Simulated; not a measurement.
# SbPt as a strained film

Theory: DFT PBEsol, scalar-relativistic, plane waves, PAW. Run with 420 eV cutoff, 12×12×10 k-mesh, Gaussian smearing of 0.10 eV, no spin polarisation.

The relaxed crystal:

```
CELL_PARAMETERS angstrom
4.17078 0.00000 0.00000
-2.08539 3.61200 0.00000
0.00000 0.00000 5.46849
ATOMIC_POSITIONS crystal
Sb 0.33333 0.66667 0.25000
Sb 0.66667 0.33333 0.75000
Pt 0.00000 0.00000 0.00000
Pt 0.00000 0.00000 0.50000
```

The a-b plane is strained alike in both directions, as on a substrate, while c and the atoms relax within the symmetry that the strain leaves. Stress is positive in compression; energies are free energies at the smearing used, per atom. In a metal the modulus and the response of c depend on the k mesh and the smearing, and in simple metals such as Al they can be off by tens of per cent.

Spin–orbit coupling is left out, which can shift energies with elements as heavy as these.

```csv
strain (%),c (Å),σ in plane (GPa),ΔE (meV/atom)
-4.5,5.7837,7.76,48.51
-3.0,5.6574,5.50,23.09
-1.5,5.5467,3.17,5.87
+0.0,5.4685,-0.08,0.00
+1.5,5.4141,-3.46,7.06
+3.0,5.3657,-6.54,26.56
+4.5,5.3261,-9.35,57.73
```

Get the biaxial modulus twice, from the stresses and from the energies of the innermost pair.

From stress: M = −Δσ/Δε = (3.17 − (-3.46)) / 0.030 = 221 GPa. Two in-plane directions each store σε/2, so the energy density is Mε²: M = (mean ΔE)/(V ε²) = 6.46 meV / (20.596 Å³ × 0.015²) × 0.16022 GPa Å³/meV = 223 GPa. The two agree.

How well does Mε², with M from the stresses, predict the outermost points?

57.5 meV predicted against 48.5 computed at -4.5 %; 57.5 meV predicted against 57.7 computed at +4.5 %. The departures hold terms beyond second order and the noise of the energies.

How does c respond, and up to what thickness can a film with 1 % or 2 % misfit stay coherent on a thick substrate?

c answers with ε_c = −0.81 ε. In an isotropic solid that ratio is 2ν/(1 − ν), so ν = r/(2 + r) = 0.29. A film of thickness h stores Mε²h per area, 22.1 mJ/m² per nm at 1 %. The Matthews–Blakeslee balance for pure edge misfit dislocations, h = b/(8πf(1 + ν)) × (ln(h/b) + 1), with b taken as the in-plane vector a = 4.17 Å, solved by iteration, gives 4.3 nm at f = 1 % and 1.4 nm at 2 %. This is an isotropic estimate in which the moduli cancel; the real Burgers vector, glide system, anisotropy and slow kinetics can shift it by a factor of a few, mostly upward.

Wall time of the runs with 4 atoms in the input, where recorded: PBEsol single point, 20 s on one thread of Arm Neoverse V1; PBEsol cell relaxation (6 runs), 36 to 82 s each on one thread of Intel Xeon 6975P-C (Granite Rapids). Launch command: `dft run input.yaml --threads 1 --pin off --max-ram 2560MiB --backend cpu --events-out ev --progress --plain --runs-dir out`. This isn't a like-for-like benchmark. The hosts were shared with other jobs. The program was a development build.
